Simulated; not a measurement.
## Light or heavy electrons for an n-channel?

Plane-wave DFT, PBE, scalar-relativistic PAW potentials, cutoff 420 eV, no spin-orbit coupling; no spin polarisation. Relaxed crystals whose conduction band edge is a single valley at Γ; masses by central differences along the Cartesian axes of the standard setting.

| crystal | gap (eV) | gap kind | m_x | m_y | m_z (mₑ) |
| --- | --- | --- | --- | --- | --- |
| InGaO₃ (P6_3/mmc) | 1.34 | indirect | 0.19 | 0.19 | 0.16 |
| K₂S (Fm-3m) | 2.32 | indirect | 0.361 | 0.361 | 0.361 |
| NaMgAs (P4/nmm) | 0.95 | indirect | 0.0926 | 0.0926 | 0.16 |
| InP (F-43m) | 0.44 | direct | 0.039 | 0.039 | 0.039 |
| GaN (P6_3mc) | 1.71 | direct | 0.16 | 0.16 | 0.144 |
| AlN (P6_3mc) | 4.03 | direct | 0.296 | 0.296 | 0.282 |

Q: Take a film 5 nm thick, normal along z, current along x, at 300 K. Work out the injection velocity, the density-of-states capacitance and the confinement shift.

A: For a non-degenerate gas v_T = √(2k_BT/πm_x) = 5.38×10⁶ cm/s ÷ √(m_x/mₑ); one valley with both spins has C_Q = e²√(m_x m_y)/πħ² = 66.9 μF/cm² × √(m_x m_y)/mₑ; hard walls lift the first subband by ħ²π²/(2m_z t²) = 376 meV nm² ÷ (t² m_z/mₑ).
```tsv
crystal	v_T (10⁷ cm/s)	C_Q (μF/cm²)	shift (meV)
InGaO₃ (P6_3/mmc)	1.23	12.7	94
K₂S (Fm-3m)	0.90	24.2	42
NaMgAs (P4/nmm)	1.77	6.2	94
InP (F-43m)	2.72	2.6	386
GaN (P6_3mc)	1.34	10.7	104
AlN (P6_3mc)	0.99	19.8	53
```

Q: With a gate oxide of 1 nm equivalent thickness (3.45 μF/cm²), which gives the most current per gate overdrive in the ballistic limit?

A: The gate capacitance is the series value C_G = 1/(1/C_ox + 1/C_Q), and the current goes as C_G v_T: InP (F-43m) 1.00, NaMgAs (P4/nmm) 0.97, GaN (P6_3mc) 0.87, InGaO₃ (P6_3/mmc) 0.83, AlN (P6_3mc) 0.72, K₂S (Fm-3m) 0.67 (relative). For an isotropic mass C_G v_T peaks where C_Q = C_ox, at about 0.05 mₑ. This measure doesn't part those within 10 % of the top value: InP (F-43m), NaMgAs (P4/nmm). C_Q is the degenerate value and v_T the non-degenerate one; at high drain bias only forward-going states fill, which halves C_Q, while degeneracy raises the velocity, so values within about 10 % of each other aren't ranked. Scattering and the charge centroid are left out, and so are side valleys, which confinement lifts less and can make the lowest. Members with gaps over 3 eV here are hard to dope and contact. Compounds of alkali metals are ruled out in practice, since their ions drift in the gate field. Where the shift is over a third of the gap (InP (F-43m)) the band isn't parabolic that far up, so the true shift is smaller and the mass larger. Semilocal functionals give gaps too small and so, as a rule, masses too light.

Cost: about 7.4 core-minutes for the runs cited, on Arm Neoverse V2, Intel Xeon Platinum 8375C (Ice Lake), Arm Neoverse V1 and other processors (shared hosts).